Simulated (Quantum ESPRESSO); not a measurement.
# SiTe2 (P-3m1) in Quantum ESPRESSO: a series of runs

Aim: see how the results for SiTe2 move with the level of theory and the settings. Levels: PBEsol, PBE. Tasks: phonons.

All numbers are computed with Quantum ESPRESSO 7.5; they aren't measurements. Logs are shortened: lines on timing, memory, paths and dates and some standing lists are left out, and cuts for length are marked.

### Step 1. The crystal as given

It takes space group P-3m1 (No. 164, trigonal). Conventional cell: a = 3.800 Å, b = 3.800 Å, c = 7.079 Å, α = 90.00°, β = 90.00°, γ = 120.00°. Te (site symmetry 3m) is surrounded by 3 Si at 2.72 Å. Si (site symmetry -3m) is surrounded by 6 Te at 2.72 Å.

The cell comes from a database or a generator and needn't be the stable form of this composition.

### Step 2. Phonons, PBEsol

File pw.in:

```
&CONTROL
  calculation = 'scf'
  prefix = 'pwscf'
  outdir = './tmp'
  pseudo_dir = './pseudo'
  tprnfor = .true.
  tstress = .true.
  disk_io = 'low'
/
&SYSTEM
  ibrav = 0
  celldm(1) = 8
  nat = 3
  ntyp = 2
  ecutwfc = 45
  ecutrho = 360
  nbnd = 14
  occupations = 'smearing'
  smearing = 'mv'
  degauss = 0.01469973
/
&ELECTRONS
  conv_thr = 6d-10
  electron_maxstep = 120
  mixing_beta = 0.5
/
ATOMIC_SPECIES
Te   127.6000 te_pbesol_v1.uspp.F.UPF
Si    28.0850 si_pbesol_v1.uspp.F.UPF
CELL_PARAMETERS alat
  0.8977310185502   0.0000000000000   0.0000000000000
 -0.4488655092633   0.7774578678198   0.0000000000000
  0.0000000000000   0.0000000000000   1.6721918135704
ATOMIC_POSITIONS crystal
Te     0.6666666667    0.3333333333    0.2265916000
Te     0.3333333333    0.6666666667    0.7734084000
Si     0.0000000000    0.0000000000    0.0000000000
K_POINTS automatic
8 8 4 0 0 0
```

File relax.in:

```
&CONTROL
  calculation = 'vc-relax'
  prefix = 'pwscf'
  outdir = './tmp'
  pseudo_dir = './pseudo'
  tprnfor = .true.
  tstress = .true.
  disk_io = 'low'
  nstep = 40
  forc_conv_thr = 0.0001
  etot_conv_thr = 1d-06
/
&SYSTEM
  ibrav = 0
  celldm(1) = 8
  nat = 3
  ntyp = 2
  ecutwfc = 45
  ecutrho = 360
  nbnd = 14
  occupations = 'smearing'
  smearing = 'mv'
  degauss = 0.01469973
/
&ELECTRONS
  conv_thr = 6d-10
  electron_maxstep = 120
  mixing_beta = 0.5
/
&IONS
  ion_dynamics = 'bfgs'
/
&CELL
  cell_dynamics = 'bfgs'
  press = 0
  press_conv_thr = 0.2
/
ATOMIC_SPECIES
Te   127.6000 te_pbesol_v1.uspp.F.UPF
Si    28.0850 si_pbesol_v1.uspp.F.UPF
CELL_PARAMETERS alat
  0.8977310185502   0.0000000000000   0.0000000000000
 -0.4488655092633   0.7774578678198   0.0000000000000
  0.0000000000000   0.0000000000000   1.6721918135704
ATOMIC_POSITIONS crystal
Te     0.6666666667    0.3333333333    0.2265916000
Te     0.3333333333    0.6666666667    0.7734084000
Si     0.0000000000    0.0000000000    0.0000000000
K_POINTS automatic
8 8 4 0 0 0
```

File scf2.in:

```
&CONTROL
  calculation = 'scf'
  prefix = 'pwscf'
  outdir = './tmp'
  pseudo_dir = './pseudo'
  tprnfor = .true.
  tstress = .true.
  disk_io = 'low'
/
&SYSTEM
  ibrav = 0
  celldm(1) = 8
  nat = 3
  ntyp = 2
  ecutwfc = 45
  ecutrho = 360
  nbnd = 14
  occupations = 'smearing'
  smearing = 'mv'
  degauss = 0.01469973
/
&ELECTRONS
  conv_thr = 1d-13
  electron_maxstep = 120
  mixing_beta = 0.5
  startingpot = 'file'
  startingwfc = 'file'
/
ATOMIC_SPECIES
Te   127.6000 te_pbesol_v1.uspp.F.UPF
Si    28.0850 si_pbesol_v1.uspp.F.UPF
CELL_PARAMETERS alat
  0.8832754571715  -0.0000000000068   0.0000000000000
 -0.4416377285798   0.7649389844532   0.0000000000000
  0.0000000000000   0.0000000000000   1.5883362949261
ATOMIC_POSITIONS crystal
Te     0.6666666667    0.3333333333    0.2423193987
Te     0.3333333333    0.6666666667    0.7576806013
Si     0.0000000000    0.0000000000    0.0000000000
K_POINTS automatic
8 8 4 0 0 0
```

File ph.in:

```
phonons of SiTe2
&INPUTPH
  prefix = 'pwscf'
  outdir = './tmp'
  tr2_ph = 1d-18
  fildyn = 'dyn'
  niter_ph = 90
  alpha_mix(1) = 0.4
/
0.0000000000 0.0000000000 0.0000000000
```

File dynmat.in:

```
&INPUT
  fildyn = 'dyn'
  asr = 'crystal'
  filout = 'dynmat.disp'
  fileig = 'dynmat.eig'
/
```

Potentials or basis: GBRV 1.5 PBEsol.

Run with:

```console
OMP_NUM_THREADS=1 pw.x -in pw.in > pw.out
OMP_NUM_THREADS=1 pw.x -in relax.in > relax.out
OMP_NUM_THREADS=1 pw.x -in scf2.in > scf2.out
OMP_NUM_THREADS=1 ph.x -in ph.in > ph.out
OMP_NUM_THREADS=1 dynmat.x -in dynmat.in > dynmat.out
```

pw.out:

```text
This program is part of the open-source Quantum ESPRESSO suite
     for quantum simulation of materials; please cite
[... 9 lines left out ...]
     --------------------
     sticks:   dense  smooth     PW     G-vecs:    dense   smooth      PW
     Sum        1285     649    199                68937    24357    3937

     Using Slab Decomposition

     bravais-lattice index     =            0
     lattice parameter (alat)  =       8.0000  a.u.
     unit-cell volume          =     597.5567 (a.u.)^3
     number of atoms/cell      =            3
     number of atomic types    =            2
     number of electrons       =        16.00
     number of Kohn-Sham states=           14
     kinetic-energy cutoff     =      45.0000  Ry
     charge density cutoff     =     360.0000  Ry
     scf convergence threshold =      6.0E-10
     mixing beta               =       0.5000
     number of iterations used =            8  plain     mixing
     Exchange-correlation= SLA  PW   PSX  PSC
                           (   1   4  10   8   0   0   0)

     celldm(1)=   8.000000  celldm(2)=   0.000000  celldm(3)=   0.000000
     celldm(4)=   0.000000  celldm(5)=   0.000000  celldm(6)=   0.000000

     crystal axes: (cart. coord. in units of alat)
               a(1) = (   0.897731   0.000000   0.000000 )
               a(2) = (  -0.448866   0.777458   0.000000 )
               a(3) = (   0.000000   0.000000   1.672192 )

     reciprocal axes: (cart. coord. in units 2 pi/alat)
               b(1) = (  1.113919  0.643122 -0.000000 )
               b(2) = (  0.000000  1.286243  0.000000 )
               b(3) = (  0.000000 -0.000000  0.598018 )

     PseudoPot. # 1 for Te read from file:
     te_pbesol_v1.uspp.F.UPF
     Pseudo is Ultrasoft + core correction, Zval =  6.0
     Generated by new atomic code, or converted to UPF format
     Using radial grid of  891 points,  5 beta functions with:
                l(1) =   0
                l(2) =   0
                l(3) =   1
                l(4) =   1
                l(5) =   2
     Q(r) pseudized with  6 coefficients,  rinner =    1.800   1.800   1.800
                                                       1.800   1.800

     PseudoPot. # 2 for Si read from file:
     si_pbesol_v1.uspp.F.UPF
     Pseudo is Ultrasoft + core correction, Zval =  4.0
     Generated by new atomic code, or converted to UPF format
     Using radial grid of  899 points,  6 beta functions with:
                l(1) =   0
                l(2) =   0
                l(3) =   1
                l(4) =   1
                l(5) =   2
                l(6) =   2
     Q(r) pseudized with  8 coefficients,  rinner =    0.900   0.900   0.900
                                                       0.900   0.900

     atomic species   valence    mass     pseudopotential
     Te                6.00   127.60000     Te( 1.00)
     Si                4.00    28.08500     Si( 1.00)

     12 Sym. Ops., with inversion, found

   Cartesian axes

     site n.     atom                  positions (alat units)
         1        Te     tau(   1) = (   0.4488655   0.2591526   0.3789046  )
         2        Te     tau(   2) = (  -0.0000000   0.5183052   1.2932872  )
         3        Si     tau(   3) = (   0.0000000   0.0000000   0.0000000  )

     number of k points=    35  Marzari-Vanderbilt smearing, width (Ry)=  0.0147
                       cart. coord. in units 2pi/alat
        k(    1) = (   0.0000000   0.0000000   0.0000000), wk =   0.0078125
        k(    2) = (   0.0000000   0.0000000   0.1495044), wk =   0.0156250
        k(    3) = (   0.0000000   0.0000000  -0.2990088), wk =   0.0078125
        k(    4) = (   0.0000000   0.1607804   0.0000000), wk =   0.0468750
        k(    5) = (   0.0000000   0.1607804   0.1495044), wk =   0.0468750
        k(    6) = (   0.0000000   0.1607804  -0.2990088), wk =   0.0468750
[... 27 lines left out ...]
        k(   34) = (  -0.1392399   0.4019510  -0.1495044), wk =   0.0937500
        k(   35) = (  -0.1392399   0.5627315  -0.1495044), wk =   0.0937500

     Dense  grid:    68937 G-vectors     FFT dimensions: (  45,  45,  81)

     Smooth grid:    24357 G-vectors     FFT dimensions: (  32,  32,  60)

     Initial potential from superposition of free atoms

     starting charge      15.9989, renormalised to      16.0000
     Starting wfcs are   12 randomized atomic wfcs +    2 random wfcs

     Self-consistent Calculation

     iteration #  1     ecut=    45.00 Ry     beta= 0.50
     Davidson diagonalization with overlap
     ethr =  1.00E-02,  avg # of iterations =  6.5

     Threshold (ethr) on eigenvalues was too large:
     Diagonalizing with lowered threshold

     Davidson diagonalization with overlap
     ethr =  1.75E-04,  avg # of iterations =  4.1

     total energy              =     -62.41790548 Ry
     estimated scf accuracy    <       0.02948224 Ry

     iteration #  2     ecut=    45.00 Ry     beta= 0.50
     Davidson diagonalization with overlap
     ethr =  1.84E-04,  avg # of iterations =  2.3

     total energy              =     -62.42088798 Ry
     estimated scf accuracy    <       0.01788384 Ry

     iteration #  3     ecut=    45.00 Ry     beta= 0.50
     Davidson diagonalization with overlap
     ethr =  1.12E-04,  avg # of iterations =  1.9

     total energy              =     -62.42396937 Ry
     estimated scf accuracy    <       0.00206636 Ry

     iteration #  4     ecut=    45.00 Ry     beta= 0.50
     Davidson diagonalization with overlap
     ethr =  1.29E-05,  avg # of iterations =  1.6

     total energy              =     -62.42413450 Ry
     estimated scf accuracy    <       0.00001900 Ry

     iteration #  5     ecut=    45.00 Ry     beta= 0.50
     Davidson diagonalization with overlap
     ethr =  1.19E-07,  avg # of iterations =  5.8
[... 8 lines left out ...]
     total energy              =     -62.42417719 Ry
     estimated scf accuracy    <       0.00000036 Ry

     iteration #  7     ecut=    45.00 Ry     beta= 0.50
     Davidson diagonalization with overlap
     ethr =  2.28E-09,  avg # of iterations =  1.9

     total energy              =     -62.42417725 Ry
     estimated scf accuracy    <          9.5E-09 Ry

     iteration #  8     ecut=    45.00 Ry     beta= 0.50
     Davidson diagonalization with overlap
     ethr =  5.95E-11,  avg # of iterations =  4.5

     total energy              =     -62.42417726 Ry
     estimated scf accuracy    <          3.9E-09 Ry

     iteration #  9     ecut=    45.00 Ry     beta= 0.50
     Davidson diagonalization with overlap
     ethr =  2.41E-11,  avg # of iterations =  2.0

     End of self-consistent calculation

          k = 0.0000 0.0000 0.0000 (  3047 PWs)   bands (ev):

    -7.8922  -5.9387  -0.8244   4.6161   4.9307   4.9307   5.4650   5.4650
     6.4843   8.6099   8.8790   8.8790  10.3863  12.2163

          k = 0.0000 0.0000 0.1495 (  3077 PWs)   bands (ev):

    -7.8618  -6.0267  -0.5207   3.7468   4.9231   4.9231   5.4898   5.4898
     6.9880   8.5297   8.8075   8.8075  11.1762  12.1380

          k = 0.0000 0.0000-0.2990 (  3076 PWs)   bands (ev):

    -7.8293  -6.1138  -0.1486   3.0202   4.9161   4.9161   5.5144   5.5144
     7.2741   8.4683   8.7382   8.7382  12.0660  12.0660

          k = 0.0000 0.1608 0.0000 (  3067 PWs)   bands (ev):

    -7.7046  -5.8026  -0.7468   3.2017   4.2422   4.3576   4.8108   5.7410
     7.4556   8.3424   9.0994   9.6784  10.7951  11.5086

          k = 0.0000 0.1608 0.1495 (  3048 PWs)   bands (ev):

    -7.6742  -5.8880  -0.4701   3.1417   3.8812   4.2469   4.6982   5.7480
     7.5889   8.5056   9.0047   9.7967  11.1681  11.4598

          k = 0.0000 0.1608-0.2990 (  3066 PWs)   bands (ev):

    -7.6419  -5.9722  -0.1565   3.1046   3.4219   4.2724   4.5651   5.6911
     7.5162   8.8618   9.0590   9.7938  11.0472  12.6040
[... 11 lines left out ...]
          k = 0.0000 0.3216-0.2990 (  3044 PWs)   bands (ev):

    -7.0969  -5.5977  -0.5562   1.6484   3.1037   3.4779   3.6444   5.4318
     6.3538   9.2364   9.8023   9.9292  10.9706  12.6187

          k = 0.0000 0.4823 0.0000 (  3042 PWs)   bands (ev):

    -6.3281  -5.1300  -1.6615   0.6650   2.1188   2.9028   4.3864   5.2336
     5.5360   8.5815   9.4751   9.7869  10.6257  12.7929

          k = 0.0000 0.4823 0.1495 (  3044 PWs)   bands (ev):

    -6.2981  -5.1843  -1.6210   0.5493   2.2909   2.9230   4.5614   5.1644
     5.4783   8.6139   8.6790   9.9450  10.4672  13.4912

          k = 0.0000 0.4823-0.2990 (  3048 PWs)   bands (ev):

    -6.2729  -5.2207  -1.6780   0.5902   2.7354   2.9484   4.1035   5.0796
     5.3264   8.6611   8.9971  10.1374  10.2087  13.5627

          k = 0.0000-0.6431 0.0000 (  3026 PWs)   bands (ev):

    -5.5887  -5.2939  -2.1873   0.2572   2.3463   2.7193   3.8077   5.0988
     5.3579   8.3384   9.4136   9.7813  10.8106  13.2213

          k = 0.0000-0.6431 0.1495 (  3046 PWs)   bands (ev):

    -5.5674  -5.3056  -2.2330   0.1637   2.5953   2.7420   4.1094   5.0176
     5.0743   8.3958   9.0818  10.0165  10.0514  12.9741

          k = 0.0000-0.6431-0.2990 (  3052 PWs)   bands (ev):

    -5.5432  -5.3202  -2.2769   0.0778   2.7657   2.9147   4.3368   4.8533
     4.9385   8.1699   9.0459   9.4210  10.2763  13.6575

          k = 0.1392 0.2412 0.0000 (  3059 PWs)   bands (ev):

    -7.3370  -5.5552  -0.7159   2.1319   2.4748   4.2229   4.7368   5.1826
     7.3338   8.7804   9.2747  10.0661  11.0918  11.2554

          k = 0.1392 0.2412 0.1495 (  3047 PWs)   bands (ev):

    -7.3072  -5.6334  -0.5334   2.2358   2.5027   3.8567   4.6846   4.9566
     7.3297   8.7842   9.7410  10.1674  10.9116  11.6350

          k = 0.1392 0.2412-0.2990 (  3050 PWs)   bands (ev):

    -7.2751  -5.7116  -0.3401   2.4446   2.5164   3.3710   4.6391   4.7774
     7.3530   8.7917  10.2776  10.3559  10.5338  12.0471

          k = 0.1392 0.4020 0.0000 (  3039 PWs)   bands (ev):

    -6.6423  -5.1876  -1.2345   1.0484   1.8288   3.0487   4.1370   5.0523
     6.6109   8.9559   9.7445   9.9553  10.8755  12.0627

          k = 0.1392 0.4020 0.1495 (  3048 PWs)   bands (ev):

    -6.6129  -5.2509  -1.1657   0.9588   2.0687   2.8768   4.2927   4.8187
     6.7742   8.7322   9.3774   9.8872  11.3246  12.0734

          k = 0.1392 0.4020-0.2990 (  3046 PWs)   bands (ev):
[... 44 lines left out ...]
          k = 0.2785 0.6431-0.2990 (  3034 PWs)   bands (ev):

    -5.2372  -5.0632  -2.4983   0.6276   1.0205   1.7106   4.3484   4.5893
     6.5609   8.7909   8.8862  10.0246  11.2499  13.0035

          k = 0.0000 0.1608-0.1495 (  3048 PWs)   bands (ev):

    -7.6744  -5.8874  -0.4815   3.2623   3.8971   4.2674   4.5245   5.6849
     7.4609   8.8153   9.1547   9.6524  10.8745  11.9388

          k = 0.0000 0.3216-0.1495 (  3042 PWs)   bands (ev):

    -7.1293  -5.5205  -0.7253   1.6473   2.9819   3.4614   4.0798   5.4741
     6.2394   9.4813   9.7938   9.9475  10.8521  12.4893

          k = 0.0000 0.4823-0.1495 (  3044 PWs)   bands (ev):

    -6.3049  -5.1645  -1.7178   0.7121   2.4552   2.9271   4.1708   5.1469
     5.2425   8.7988   9.4894  10.0368  10.5492  12.4925

          k =-0.1392 0.4020-0.1495 (  3048 PWs)   bands (ev):

    -6.6152  -5.2430  -1.2344   1.1733   1.9225   3.1496   3.8174   4.9669
     6.4832   9.0243   9.8089  10.3379  11.0664  11.7791

          k =-0.1392 0.5627-0.1495 (  3046 PWs)   bands (ev):

    -5.7577  -5.0989  -2.1555   0.4428   1.9018   2.5964   3.8579   4.6433
     5.9457   8.9846   9.3682  10.1184  10.5268  12.6724

     the Fermi energy is     5.5608 ev

!    total energy              =     -62.42417726 Ry
     estimated scf accuracy    <          7.7E-11 Ry
     smearing contrib. (-TS)   =      -0.00010476 Ry
     internal energy E=F+TS    =     -62.42407250 Ry

     The total energy is F=E-TS. E is the sum of the following terms:
     one-electron contribution =       3.26224719 Ry
     hartree contribution      =       5.61062424 Ry
     xc contribution           =     -32.94382706 Ry
     ewald contribution        =     -38.35311687 Ry

     convergence has been achieved in   9 iterations

     Forces acting on atoms (cartesian axes, Ry/au):

     atom    1 type  1   force =     0.00000000   -0.00000000    0.00469142
     atom    2 type  1   force =    -0.00000000    0.00000000   -0.00469142
     atom    3 type  2   force =     0.00000000    0.00000000    0.00000000

     Total force =     0.006635     Total SCF correction =     0.000017

     Computing stress (Cartesian axis) and pressure

          total   stress  (Ry/bohr**3)                   (kbar)     P=      -14.30
  -0.00014701   0.00000000   0.00000000          -21.63        0.00        0.00
   0.00000000  -0.00014701   0.00000000            0.00      -21.63        0.00
   0.00000000   0.00000000   0.00000242            0.00        0.00        0.36

=------------------------------------------------------------------------------=
   JOB DONE.
=------------------------------------------------------------------------------=
```

Wall time 12 min (1 thread of Intel Xeon Platinum 8488C (Sapphire Rapids), shared host); peak memory 0.3 GiB.

Results:

| Quantity | Value |
| --- | --- |
| Free energy | -849.3576 eV |
| Relaxed volume | 27.14 Å³/atom |
| Relaxed cell | a = 3.739 Å, b = 3.739 Å, c = 6.724 Å, α = 90.00°, β = 90.00°, γ = 120.00° |
| Space group after relaxing (to 0.05 Å) | P-3m1 (No. 164) |
| Pressure after relaxing | 0.0 GPa |
| Band gap on the k mesh | none (metal or under the smearing width) |
| Highest phonon frequency at Γ | 302 cm⁻¹ |

The path:
```tsv
step	energy change (eV)	largest force (eV/Å)	pressure (GPa)	volume (Å³)
1	0.0000	0.1206	-1.43	88.55
2	-0.0085	0.1252	-1.11	87.90
3	-0.0158	0.1194	-0.77	87.21
4	-0.0226	0.0957	-0.28	86.18
5	-0.0242	0.0625	0.04	85.45
6	-0.0244	0.0502	0.01	85.41
7	-0.0248	0.0347	-0.04	85.36
8	-0.0253	0.0165	-0.10	85.26
9	-0.0260	0.0043	-0.17	85.09
10	-0.0269	0.0261	-0.24	84.82
11	-0.0281	0.0489	-0.31	84.42
12	-0.0296	0.0706	-0.37	83.80
13	-0.0314	0.0846	-0.38	82.86
14	-0.0329	0.0729	-0.28	81.43
15	-0.0331	0.0586	-0.20	81.20
16	-0.0334	0.0219	-0.04	81.13
17	-0.0335	0.0008	0.02	81.35
18	-0.0336	0.0007	0.01	81.42
```

Final structure:
```cif
data_structure
_symmetry_space_group_name_H-M 'P 1'
_symmetry_Int_Tables_number 1
_cell_length_a 3.7393
_cell_length_b 3.7393
_cell_length_c 6.7241
_cell_angle_alpha 90.000
_cell_angle_beta 90.000
_cell_angle_gamma 120.000
_cell_volume 81.42
loop_
_atom_site_label
_atom_site_type_symbol
_atom_site_fract_x
_atom_site_fract_y
_atom_site_fract_z
_atom_site_occupancy
Te1 Te 0.66667 0.33333 0.24232 1
Te2 Te 0.33333 0.66667 0.75768 1
Si1 Si 0.00000 0.00000 0.00000 1
```

Levels at points of the mesh, in eV from the Fermi level:
```tsv
k point	band 4	band 5	band 6	band 7	band 8	band 9	band 10	band 11	band 12	band 13
(0.00, 0.00, 0.00)	-0.89	-0.57	-0.57	-0.08	-0.08	1.03	3.27	3.37	3.37	4.88
(0.00, 0.00, -0.50)	-3.20	-0.60	-0.60	0.03	0.03	2.05	3.10	3.10	3.10	6.42
(0.00, -0.50, 0.00)	-5.53	-3.71	-2.91	-2.32	-0.48	-0.09	2.67	3.59	3.92	5.34
(0.00, -0.50, -0.50)	-5.87	-2.80	-2.74	-1.49	-0.86	-0.81	2.18	3.26	3.77	4.76
```

Phonon frequencies in cm⁻¹ (negative: imaginary):
| q point | frequencies |
| --- | --- |
| (0.000, 0.000, 0.000) | -3 -3 -3 87 87 133 209 209 302 |

Optical modes at Γ, degenerate ones joined:
```tsv
cm⁻¹	components	symmetry	active in
87	2	Eg	Raman
133	1	A1g	Raman
209	2	Eu	IR
302	1	A2u	IR
```

Caveat: the mesh is thin for the phonons of a metal; the layers were relaxed without a dispersion term, so their spacing and the soft interlayer modes are unreliable; this functional lacks dispersion, which binds the layers, so the pressure and a relaxed spacing across them are unreliable.

[end of part 1 of 2]
